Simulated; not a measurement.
The system is InCo3N.

```
CELL_PARAMETERS angstrom
3.82710 0.00000 0.00000
0.00000 3.82710 0.00000
0.00000 0.00000 3.82710
ATOMIC_POSITIONS crystal
In 0.00000 0.00000 0.00000
Co 0.00000 0.50000 0.50000
Co 0.50000 0.00000 0.50000
Co 0.50000 0.50000 0.00000
N 0.50000 0.50000 0.50000
```

The cell comes from a database or a generator and needn't be the stable form of this composition.

A run of the program on this cell left the log below. Logs are shortened: lines on timing, memory, paths and dates and some standing lists are left out, and cuts for length are marked.

```text
Warning: RAYON_NUM_THREADS=2 ignored (pool sized by the plan → 2); use --threads N
scf.n_extra_bands = 12 over 35 filled bands (N_el = 69.0): the run solves 47 bands
Engine: dft, x86_64-unknown-linux-gnu
Pseudopotentials: kind: paw
Pseudopotential: In, paw, valence charge 13, recommended cutoff 420 eV (normal), In.paw
Pseudopotential: Co, paw, valence charge 17, recommended cutoff 420 eV (normal), Co.paw
Pseudopotential: N, paw, valence charge 5, recommended cutoff 420 eV (normal), N.paw
Functional definition: PBE
  parameter kappa = 0.804
  parameter beta = 0.06672455060314922
  exchange = pbe_x(kappa = kappa, mu = beta*pi^2/3)
  correlation = pbe_c(beta = beta)
Crystal: 5 atoms, lattice volume = 56.054 Å³
Basis set: ecut = 420 eV, 1045 PW (Γ), exchange–correlation on 54×54×54 points (8 copies of the dense FFT grid, shifted against one another)
Bands: 47, of which v1, the nominal top of the filled ones, is band 35 counted from 1 (34 counted from 0)
Symmetry: 48 space group operations
Space group: Pm-3m (ITA 221), of the structure as read, at distance tolerance 3.8e-5 Å
Magnetic group: BNS 221.92 (UNI 1594), of the structure as read, at distance tolerance 3.8e-5 Å
k-points: 10 of 125
Non-local potential: In, projectors of the file, l = 0: 2, l = 1: 2, l = 2: 2, l = 3: 2
Non-local potential: Co, projectors of the file, l = 0: 3, l = 1: 2, l = 2: 3, l = 3: 1
Non-local potential: N, projectors of the file, l = 0: 2, l = 1: 2, l = 2: 1
PAW form: soft (Blöchl's): semilocal exchange-correlation on the pseudo side does not see the compensation charge
[... 36 lines left out ...]
E sigma→0 (E₀):  -21360.409923 eV
Entropy (-TS):   -0.028724 eV (-5.745 meV/atom)
Fermi energy:    17.637709 eV
--- Per-component energies (eV) ---
  E_band       = -685.832173
  E_kinetic    = 1738.002714
  E_local      = -10373.232900  (includes V_loc(G=0)·N_el)
  E_nonlocal   = 1793.141125
  E_hartree    = 4376.370202
  E_xc         = -751.901737
  E_vxc        = -791.031726  (∫ρ·V_xc dr)
  E_paw        = -8837.875168  (= ΣΔE_a)
  E_vpaw       = -1805.458927  (= ΣTr[D̂ρ^β])
  E_aug_tail   = 0.000269  (compensation charges beyond the density's cutoff)
  E_ewald      = -9304.900065
  E_smearing   = -0.028724  (= −TS)
  E_closure    = -0.000000  (closes the sum)
  Σ components = -21360.424285   (vs F -21360.424285, Δ=0.00e0)
--- Forces (eV/Å), atoms counted from 1 ---
  atom   1  In    -0.00000000     0.00000000    -0.00000000
  atom   2  Co     0.00000000    -0.00000000    -0.00000000
  atom   3  Co     0.00000000    -0.00000000    -0.00000000
  atom   4  Co    -0.00000000     0.00000000    -0.00000000
  atom   5  N      0.00000000    -0.00000000     0.00000000
  max |Σ_I F_I| component: 1.61e-28 eV/Å
--- Stress (GPa, compression-positive) ---
        3.403744      -0.000000       0.000000
        0.000000       3.403744       0.000000
        0.000000       0.000000       3.403744
  P = ⅓ Tr σ = 3.4037 GPa (34.037 kbar)
--- Band table (eV; the first three rows and the last of 20) ---
  k-point 0 ↑: bands = ["-77.9145", "-77.8950", "-77.8950", "-41.7116", "-41.7116", "-41.7116", "-40.9700", "-40.9700", "-40.9700", "-40.9594", "-40.9594", "-40.9594", "0.0512", "2.9349", "2.9349", "3.0316", "3.0316", "3.0316", "8.6415", "12.1719", "12.1719", "12.1719", "13.9215", "13.9215", "13.9215", "14.4744", "14.4744", "16.0353", "16.0353", "16.3346", "16.3346", "16.3346", "16.6497", "16.6497", "16.6497", "16.9963", "18.9165", "20.0970", "20.0970", "20.0970", "23.2541", "23.2541", "27.1422", "28.1194", "28.1194", "28.1194", "32.3347"]
  k-point 1 ↑: bands = ["-77.9129", "-77.8967", "-77.8951", "-41.7111", "-41.7111", "-41.7109", "-40.9715", "-40.9693", "-40.9693", "-40.9607", "-40.9607", "-40.9597", "0.2107", "2.9464", "2.9850", "3.0281", "3.0281", "3.0356", "8.7824", "11.4349", "11.9929", "11.9929", "13.9479", "14.0913", "14.0913", "14.1713", "14.6872", "15.9616", "16.0268", "16.1655", "16.1655", "16.2814", "16.6500", "16.6682", "16.6682", "16.8401", "19.0447", "19.3768", "20.6806", "20.6806", "23.3773", "24.7709", "26.7595", "27.2492", "27.2492", "28.5438", "31.4541"]
  k-point 2 ↑: bands = ["-77.9091", "-77.9005", "-77.8951", "-41.7102", "-41.7102", "-41.7097", "-40.9739", "-40.9672", "-40.9672", "-40.9637", "-40.9637", "-40.9602", "0.4958", "2.9653", "3.0226", "3.0226", "3.0421", "3.0653", "8.6994", "11.3599", "11.7677", "11.7677", "12.8285", "13.9933", "14.2403", "14.2403", "15.1767", "15.6225", "15.9722", "16.0204", "16.0204", "16.1927", "16.4819", "16.6505", "16.7247", "16.7247", "19.1123", "19.3846", "21.7014", "21.7014", "23.8467", "24.9558", "25.9655", "25.9655", "26.8013", "29.6645", "31.1278"]
  k-point 9 ↓: bands = ["-76.7923", "-76.7905", "-76.7905", "-40.6349", "-40.5035", "-40.5035", "-39.9622", "-39.9611", "-39.9611", "-39.8872", "-39.8872", "-39.8862", "1.5306", "2.9283", "2.9283", "2.9702", "3.1334", "3.1334", "9.8462", "9.9520", "9.9520", "11.5277", "14.3702", "14.7423", "14.7423", "16.0094", "16.0094", "16.2195", "16.2195", "16.2506", "16.3985", "17.2171", "17.2171", "17.9859", "18.1422", "18.1422", "19.4672", "19.4688", "19.4688", "20.7931", "24.3563", "25.4354", "25.4354", "28.3222", "32.5295", "32.5295", "33.8331"]
```

Write the input and the command behind it.

Band structure with PBE, collinear spin, ferromagnetic start. The files as run (others can give the same):

input.yaml
```yaml
crystal:
  lattice:
    - [3.8271013967, 0.0, 0.0]
    - [0.0, 3.8271013967, 0.0]
    - [0.0, 0.0, 3.8271013967]
  atoms:
    - { symbol: In, position: [0.0, 0.0, 0.0] }
    - { symbol: Co, position: [0.0, 0.5, 0.5], spin: 2.0 }
    - { symbol: Co, position: [0.5, 0.0, 0.5], spin: 2.0 }
    - { symbol: Co, position: [0.5, 0.5, 0.0], spin: 2.0 }
    - { symbol: "N", position: [0.5, 0.5, 0.5] }
hamiltonian:
  xc: pbe
  pseudopotentials: { kind: paw }
magnetization:
  spin_polarized: true
kpoints:
  mp_grid: { grid: [5, 5, 5] }
  band_path:
    path:
      - [[0.0, 0.0, 0.0], [0.0, 0.5, 0.0], [0.5, 0.5, 0.0], [0.0, 0.0, 0.0], [0.5, 0.5, 0.5], [0.0, 0.5, 0.0]]
      - [[0.5, 0.5, 0.0], [0.5, 0.5, 0.5]]
    npoints: 14
scf:
  occupations: { method: fermi_dirac, width: 0.05 }
  n_extra_bands: 12
output:
  forces: true
  stress: true
  eigenvalues: true
  fatbands: false
  write_density: true
  write_potential: true
  elf: true
  volumetric_format: npy
```

Potentials or basis: built-in PAW.
The run is started by
```sh
$ dft run input.yaml --threads 2 --pin off --max-ram 5632MiB --backend cpu --events-out ev --progress --plain --runs-dir out
```

Caveat: the pressure holds a Pulay correction of +0.3 GPa for the finite cutoff; spin-orbit coupling is left out, which moves the levels of the heavy elements.

Run time: the PBE band structure behind this (5 atoms in its input) took 3.1 s of wall time on 2 threads of AMD EPYC 9R45 (Zen 5), with a peak memory of 0.52 GiB. The host was shared, so the time is rough. The program was a development build.
